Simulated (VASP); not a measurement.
# TiSe2 (P-3m1) in VASP: notebook

One crystal, TiSe2, is run at these levels: LDA; tasks: single point.

The COD entry that gives the cell may itself be a prediction, so a difference from it is no test against experiment.

Everything below comes from runs of VASP 6.6.1. Logs are shortened: lines on timing, memory, paths and dates and some standing lists are left out, and cuts for length are marked.

## 1. The crystal as given

It takes space group P-3m1 (No. 164, trigonal). Conventional cell: a = 3.536 Å, b = 3.536 Å, c = 6.004 Å, α = 90.00°, β = 90.00°, γ = 120.00°. Se (site symmetry 3m) is surrounded by 3 Ti at 2.55 Å. Ti (site symmetry -3m) is surrounded by 6 Se at 2.55 Å.

## 2. Single point, LDA, spin-orbit coupling, no magnetisation

The input, INCAR:

```
SYSTEM = TiSe2
  PREC = Accurate
  ENCUT = 520
  EDIFF = 1E-7
  ISMEAR = 0
  SIGMA = 0.02
  LREAL = .FALSE.
  LASPH = .TRUE.
  NELM = 100
  ALGO = Normal
  ISIF = 2
  LWAVE = .FALSE.
  LCHARG = .FALSE.
  LNONCOLLINEAR = .TRUE.
  MAGMOM = 0 0 0 0 0 0 0 0 0
  LORBIT = 11
  LSORBIT = .TRUE.
  GGA_COMPAT = .FALSE.
  LMAXMIX = 4
  GGA = CA
  NBANDS = 40
```

The input, KPOINTS:

```
regular mesh
0
G
  5 5 3
  0 0 0
```

The input, POSCAR:

```
TiSe2
1.0
    3.5360000000      0.0000000000      0.0000000000
   -1.7680000000      3.0622658278      0.0000000000
    0.0000000000      0.0000000000      6.0040000000
Se Ti
2 1
Direct
    0.6666666667      0.3333333333      0.7448000000
    0.3333333333      0.6666666667      0.2552000000
    0.0000000000      0.0000000000      0.0000000000
```

Potentials or basis: VASP PAW LDA potentials, release 64 (Se, Ti_sv).

Launch:

```sh
> cat potpaw_LDA.64/Se/POTCAR potpaw_LDA.64/Ti_sv/POTCAR > POTCAR
> mpirun -np 1 vasp_ncl > vasp.out
```

OUTCAR:

```text
SYSTEM = TiSe2
   PREC = Accurate
   ENCUT = 520
   EDIFF = 1E-7
   ISMEAR = 0
   LREAL = .FALSE.
   LASPH = .TRUE.
   NELM = 100
   ISIF = 2
   LNONCOLLINEAR = .TRUE.
   LORBIT = 11
   LSORBIT = .TRUE.
   GGA = CA

 Found     12 irreducible k-points:

 Following reciprocal coordinates:
            Coordinates               Weight
  0.000000  0.000000  0.000000      1.000000
  0.200000  0.000000  0.000000      6.000000
  0.400000 -0.000000  0.000000      6.000000
  0.200000  0.200000  0.000000      6.000000
  0.400000  0.200000  0.000000      6.000000
  0.000000  0.000000  0.333333      2.000000
   k-points           NKPTS =     12   k-points in BZ     NKDIM =     12   number of bands    NBANDS=     40
   number of dos      NEDOS =    301   number of ions     NIONS =      3
   total plane-waves  NPLWV =  37632
   dimension x,y,z NGX =    28 NGY =   28 NGZ =   48
   dimension x,y,z NGXF=    56 NGYF=   56 NGZF=   96
   ions per type =               2   1
   NGX,Y,Z   is equivalent  to a cutoff of  13.16, 13.16, 13.29 a.u.
   NGXF,Y,Z  is equivalent  to a cutoff of  26.33, 26.33, 26.58 a.u.
 SYSTEM =  TiSe2
   PREC   = accura    normal or accurate (medium, high low for compatibility)
   ISTART =      0    job   : 0-new  1-cont  2-samecut
   ICHARG =      2    charge: 1-file 2-atom 10-const
   ISPIN  =      1    spin polarized calculation?
   LNONCOLLINEAR =      T non collinear calculations
   LSORBIT =      T    spin-orbit coupling
   LASPH  =      T    aspherical Exc in radial PAW
   ENCUT  =  520.0 eV  38.22 Ry    6.18 a.u.   6.57  6.57 11.16*2*pi/ulx,y,z
   NELM   =    100;   NELMIN=  2; NELMDL= -5     # of ELM steps
   EDIFF  = 0.1E-06   stopping-criterion for ELM
   LREAL  =      F    real-space projection
   EDIFFG = 0.1E-05   stopping-criterion for IOM
   NSW    =      0    number of steps for IOM
   IBRION =     -1    ionic relax: 0-MD 1-quasi-New 2-CG
   NFREE  =      0    steps in history (QN), initial steepest desc. (CG)
   ISIF   =      2    stress and relaxation
   ISYM   =      2    0-nonsym 1-usesym 2-fastsym
   POTIM  = 0.5000    time-step for ionic-motion
   TEBEG  =    0.0;   TEEND  =   0.0 temperature during run
   PSTRESS=    0.0 pullay stress
   NELECT =      24.0000    total number of electrons
   NUPDOWN=      -1.0000    fix difference up-down
   EMIN   =  10.00;   EMAX   =-10.00  energy-range for DOS
   EFERMI =   0.00;   METHOD = LEGACY
   ISMEAR =     0;   SIGMA  =   0.02  broadening in eV -4-tet -1-fermi 0-gaus
   EFERMI_NEDOS =   21; number of points for ismear=-14 and -15
   IALGO  =     38    algorithm
   IMIX   =      4    mixing-type and parameters
     AMIX     =   0.40;   BMIX     =  1.00
     AMIX_MAG =   1.60;   BMIX_MAG =  1.00
  volume/ion in A,a.u.               =      21.67       146.24
  Fermi-wavevector in a.u.,A,eV,Ry     =   1.174393  2.219280 18.765127  1.379198
  Thomas-Fermi vector in A             =   2.310790
   LORBIT       =     11    0 simple, 1 ext, 2 COOP (PROOUT), +10 PAW based schemes
   GGA     = CA    functional components
   LHFCALC =     F    Hartree Fock is set to
   AEXX    =    0.0000 exact exchange contribution
   IVDW    =     0    specifies the selected vdW correction
   LEPSILON=     F    determine dielectric tensor
   LRPA    =     F    only Hartree local field effects (RPA)
 Gauss-broadening in eV      SIGMA  =   0.02
  energy-cutoff  :      520.00
  volume of cell :       65.01
 maximum number of plane-waves:      3536
 NGX is ok and might be reduce to    28
   NGX = 13   NGY = 13   NGZ = 23

 number of electron      24.0000002 magnetization       0.0000000      0.0000000      0.0000000

 number of electron      24.0000002 magnetization      -0.0000000      0.0000000     -0.0000000

 number of electron      24.0000002 magnetization       0.0000000      0.0000000     -0.0000000

 Free energy of the ion-electron system (eV)
  ---------------------------------------------------
  ext. energy  EPLUGINS =         0.00000000
  ---------------------------------------------------
  free energy    TOTEN  =       -20.28923557 eV

  energy without entropy =      -20.28899209  energy(sigma->0) =      -20.28911383

 E-fermi :   4.7688     XC(G=0): -10.2950

 val. band max:        4.7553408546   @ k =   0.0000   0.0000   0.0000
 cond. band min:       4.7956876932   @ k =   0.4000  -0.0000   0.3333
 fundamental gap:      0.0403468386
 Fermi energy:         4.7687733219

 k-point     1 :       0.0000    0.0000    0.0000
  band No.  band energies     occupation
      1     -52.1423      1.00000
      2     -52.1423      1.00000
      3     -29.1896      1.00000
      4     -29.1896      1.00000
      5     -28.5439      1.00000
      6     -28.5439      1.00000
[... 28 lines left out ...]
     35      10.3176      0.00000
     36      10.3176      0.00000

 k-point     2 :       0.2000    0.0000    0.0000
  band No.  band energies     occupation
      1     -52.1395      1.00000
      2     -52.1395      1.00000
      3     -29.1997      1.00000
      4     -29.1997      1.00000
      5     -28.5527      1.00000
      6     -28.5527      1.00000
[... 28 lines left out ...]
     35      11.7516      0.00000
     36      11.7516      0.00000
[... 115 lines left out ...]
     35      10.7703      0.00000
     36      10.7703      0.00000

 k-point     6 :       0.0000    0.0000    0.3333
  band No.  band energies     occupation
      1     -52.1423      1.00000
      2     -52.1423      1.00000
      3     -29.1896      1.00000
      4     -29.1896      1.00000
      5     -28.5440      1.00000
      6     -28.5440      1.00000
[... 28 lines left out ...]
     35      10.6476      0.00000
     36      10.6476      0.00000

 [... further k-points ...]

 [bands above 36 left out]

------------------------ aborting loop because EDIFF is reached ----------------------------------------

  FORCE on cell =-STRESS in cart. coord.  units (eV):
  Direction    XX          YY          ZZ          XY          YZ          ZX
  --------------------------------------------------------------------------------------
  -------------------------------------------------------------------------------------
  Total       -2.1243703     -2.1243703     -1.2835821     -0.0000000      0.0000000      0.0000000
  in kB      -52.3534097    -52.3534097    -31.6328554     -0.0000000      0.0000000      0.0000000
  external PRESSURE =     -45.4465583 kB  Pullay stress =       0.0000000 kB

 VOLUME and BASIS-vectors are now :
 -----------------------------------------------------------------------------
  energy-cutoff  :      520.00
  volume of cell :       65.01
      direct lattice vectors                 reciprocal lattice vectors
     3.536000000  0.000000000  0.000000000     0.282805430  0.163277791  0.000000000
    -1.768000000  3.062265828  0.000000000     0.000000000  0.326555582  0.000000000
     0.000000000  0.000000000  6.004000000     0.000000000  0.000000000  0.166555630

 POSITION                                       TOTAL-FORCE (eV/Angst)
 -----------------------------------------------------------------------------------
      1.76800      1.02076      4.47178         0.000000     -0.000000      0.206929
     -0.00000      2.04151      1.53222        -0.000000      0.000000     -0.206929
      0.00000      0.00000      0.00000        -0.000000      0.000000      0.000000
 -----------------------------------------------------------------------------------
    total drift:                                0.000000     -0.000000      0.000000

  FREE ENERGIE OF THE ION-ELECTRON SYSTEM (eV)
  ---------------------------------------------------
  free  energy   TOTEN  =       -20.2892355698 eV

  energy  without entropy=      -20.2889920937  energy(sigma->0) =      -20.28911383

 Spin-Orbit-Coupling matrix elements

 Ion:    1  E_soc:     -0.0463910
 l=   1
     0.0000000    -0.0079737    -0.0072557
    -0.0079737     0.0000000    -0.0079737
    -0.0072557    -0.0079737     0.0000000
 l=   2
     0.0000000     0.0000001     0.0000000     0.0000001    -0.0000007
     0.0000001     0.0000000     0.0000021     0.0000037     0.0000001
     0.0000000     0.0000021     0.0000000     0.0000021     0.0000000
     0.0000001     0.0000037     0.0000021     0.0000000     0.0000001
    -0.0000007     0.0000001     0.0000000     0.0000001     0.0000000
 l=   3
     0.0000000     0.0000000     0.0000000     0.0000000     0.0000000     0.0000000     0.0000000
     0.0000000     0.0000000     0.0000000     0.0000000     0.0000000     0.0000000     0.0000000
     0.0000000     0.0000000     0.0000000     0.0000000     0.0000000     0.0000000     0.0000000
     0.0000000     0.0000000     0.0000000     0.0000000     0.0000000     0.0000000     0.0000000
     0.0000000     0.0000000     0.0000000     0.0000000     0.0000000     0.0000000     0.0000000
     0.0000000     0.0000000     0.0000000     0.0000000     0.0000000     0.0000000     0.0000000
     0.0000000     0.0000000     0.0000000     0.0000000     0.0000000     0.0000000     0.0000000

 Ion:    2  E_soc:     -0.0463910
 l=   1
     0.0000000    -0.0079737    -0.0072557
    -0.0079737     0.0000000    -0.0079737
    -0.0072557    -0.0079737     0.0000000
 l=   2
     0.0000000     0.0000001     0.0000000     0.0000001    -0.0000007
     0.0000001     0.0000000     0.0000021     0.0000037     0.0000001
     0.0000000     0.0000021     0.0000000     0.0000021     0.0000000
     0.0000001     0.0000037     0.0000021     0.0000000     0.0000001
    -0.0000007     0.0000001     0.0000000     0.0000001     0.0000000
 l=   3
     0.0000000     0.0000000     0.0000000     0.0000000     0.0000000     0.0000000     0.0000000
     0.0000000     0.0000000     0.0000000     0.0000000     0.0000000     0.0000000     0.0000000
     0.0000000     0.0000000     0.0000000     0.0000000     0.0000000     0.0000000     0.0000000
     0.0000000     0.0000000     0.0000000     0.0000000     0.0000000     0.0000000     0.0000000
     0.0000000     0.0000000     0.0000000     0.0000000     0.0000000     0.0000000     0.0000000
     0.0000000     0.0000000     0.0000000     0.0000000     0.0000000     0.0000000     0.0000000
     0.0000000     0.0000000     0.0000000     0.0000000     0.0000000     0.0000000     0.0000000

 Ion:    3  E_soc:     -0.0127740
 l=   1
     0.0000000    -0.0018452    -0.0018260
    -0.0018452     0.0000000    -0.0018452
    -0.0018260    -0.0018452     0.0000000
 l=   2
     0.0000000    -0.0000829     0.0000000    -0.0000829    -0.0001573
    -0.0000829     0.0000000    -0.0001276    -0.0001268    -0.0000829
     0.0000000    -0.0001276     0.0000000    -0.0001276     0.0000000
    -0.0000829    -0.0001268    -0.0001276     0.0000000    -0.0000829
    -0.0001573    -0.0000829     0.0000000    -0.0000829     0.0000000
 l=   3
     0.0000000     0.0000000     0.0000000     0.0000000     0.0000000     0.0000000     0.0000000
     0.0000000     0.0000000     0.0000000     0.0000000     0.0000000     0.0000000     0.0000000
     0.0000000     0.0000000     0.0000000     0.0000000     0.0000000     0.0000000     0.0000000
     0.0000000     0.0000000     0.0000000     0.0000000     0.0000000     0.0000000     0.0000000
     0.0000000     0.0000000     0.0000000     0.0000000     0.0000000     0.0000000     0.0000000
     0.0000000     0.0000000     0.0000000     0.0000000     0.0000000     0.0000000     0.0000000
     0.0000000     0.0000000     0.0000000     0.0000000     0.0000000     0.0000000     0.0000000

 total charge

# of ion       s       p       d       tot
------------------------------------------
    1        1.475   2.345   0.035   3.855
    2        1.475   2.345   0.035   3.855
    3        2.180   6.161   1.862  10.204
--------------------------------------------------
tot          5.131  10.851   1.933  17.915

 magnetization (x)

# of ion       s       p       d       tot
------------------------------------------
    1       -0.000   0.000   0.000  -0.000
    2        0.000   0.000   0.000   0.000
    3        0.000   0.000   0.000   0.000
--------------------------------------------------
tot          0.000   0.000   0.000   0.000

 magnetization (y)

# of ion       s       p       d       tot
------------------------------------------
    1        0.000  -0.000   0.000  -0.000
    2        0.000   0.000  -0.000  -0.000
    3        0.000   0.000  -0.000  -0.000
--------------------------------------------------
tot          0.000  -0.000   0.000  -0.000

 magnetization (z)

# of ion       s       p       d       tot
------------------------------------------
    1        0.000   0.000   0.000   0.000
    2        0.000   0.000   0.000   0.000
    3        0.000   0.000  -0.000  -0.000
--------------------------------------------------
tot          0.000   0.000  -0.000  -0.000
```

Run time: 61 s. Hardware: 1 thread of Intel Xeon Platinum 8488C (Sapphire Rapids), shared host; peak memory 0.29 GiB.

These settings aren't checked as converged: the numbers below hold their error.

What came out:

```
Free energy                                           : -20.2892 eV
Pressure                                              : -4.5 GPa
Largest force                                         : 0.207 eV/Å
Valence electrons inside the program's atomic spheres : Se 3.85; Ti 10.20
```

Caveat: the k mesh is coarse (spacing up to 0.41 Å⁻¹), so the values aren't converged.

## 3. Single point, LDA, spin-orbit coupling, no magnetisation

INCAR: that of step 2 with these lines changed.

```diff
@@ -2,3 +2,3 @@
   PREC = Accurate
-  ENCUT = 520
+  ENCUT = 280
   EDIFF = 1E-7
```

The input, KPOINTS:

```
regular mesh
0
G
  8 8 4
  0 0 0
```

POSCAR is that of step 2.

Potentials or basis: VASP PAW LDA potentials, release 64 (Se, Ti_sv).

Launch:

```sh
> cat potpaw_LDA.64/Se/POTCAR potpaw_LDA.64/Ti_sv/POTCAR > POTCAR
> mpirun -np 1 vasp_ncl > vasp.out
```

Run time: 67 s. Hardware: 1 thread of Intel Xeon Platinum 8488C (Sapphire Rapids), shared host; peak memory 0.2 GiB.

These settings aren't checked as converged: the numbers below hold their error.

Results:

```
Free energy                                           : -20.3208 eV
Largest force                                         : 0.221 eV/Å
Valence electrons inside the program's atomic spheres : Se 3.85; Ti 10.20
```

Caveat: the cutoff is under 1.25 times the usual one of these potentials, so pressure, stress and relaxed cells hold a basis-set (Pulay) error.

## 4. The reference run

An earlier run on the cell as given: functional PBE; potentials or basis VASP PAW PBE potentials, release 64 (Se, Ti_sv); cutoff 520 eV; k mesh 9 × 9 × 5; occupations fermi-dirac, width 0.05 eV; no spin polarisation.

- Pressure: 1.6 GPa
- Largest force: 0.089 eV/Å
- Band gap on the k mesh: none (metal or under the smearing width)
